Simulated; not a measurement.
Ge with Si: from mixing energies to a miscibility estimate

Level of theory: DFT PBE, scalar-relativistic, plane waves, PAW. Run with 420 eV cutoff, 10×6×6 k-mesh, Gaussian smearing of 0.10 eV, no spin polarisation.

Starting point, cell and atoms relaxed:

```xyz
8
Lattice="2.0291 3.5145 0.0000 0.0000 0.0000 6.6925 6.0872 -3.5145 0.0000" Properties=species:S:1:pos:R:3 pbc="T T T"
Ge    2.0291    1.1715    0.4202
Ge    6.0872    1.1715    0.4202
Ge    6.0872   -1.1715    3.7665
Ge    4.0582    2.3430    3.7665
Ge    2.0291    1.1715    2.9260
Ge    6.0872    1.1715    2.9260
Ge    6.0872   -1.1715    6.2723
Ge    4.0582    2.3430    6.2723
```

Si takes some of the 8 Ge sites (atoms counted from 1 above); cell and atoms relax within the symmetry of each ordered start. Mixing energies are taken at zero smearing, per mixed site, over the two end members in this structure (P6_3/mmc (194); 23.86 and 20.45 Å³/atom), which needn't be the usual structure of either.

The lowest cell of each fraction:

| x(Si) | sites with Si | ΔH (meV/site) |
| --- | --- | --- |
| 0.125 | 7 | 8.8 |
| 0.250 | 3 6 | 14.0 |
| 0.500 | 1 4 5 7 | 15.8 |
| 0.750 | 1 3 4 5 7 8 | 11.4 |

Question: Read these as a regular solution, ΔH = Ω x(1 − x). What Ω does each fraction give, and does one Ω describe them?

Answer:
```
x(Si) x(1 − x)  Ω (meV) ideal entropy (k_B/site)
0.125    0.1094       80                     0.377
0.250    0.1875       75                     0.562
0.500    0.2500       63                     0.693
0.750    0.1875       61                     0.562
```

A least-squares fit gives Ω = 67 meV. The values spread by 19 meV, so the parabola is a rough summary: ordered cells differ in their arrangement as well as their fraction, and the curve can be lopsided.

Question: What does that say about mixing at finite temperature?

Answer: Ω > 0 means a miscibility gap at low temperature. With ideal entropy the free energy Ωx(1 − x) + k_BT[x ln x + (1 − x) ln(1 − x)] loses its double well at T_c = Ω/2k_B = 390 K. At 1000 K the spinodal, x(1 − x) = k_BT/2Ω, has no solution, so the solution is stable at all fractions. The end members differ by 5.0 % in mean lattice spacing, so strain energy is a likely large part of Ω. The estimate takes small ordered cells for a random alloy and leaves out vibrations, short-range order, melting and other structures, so it gives a scale, not a phase diagram.

Cost: 8 runs of about 26 core-minutes in all, on Intel Xeon 6975P-C (Granite Rapids) (shared hosts).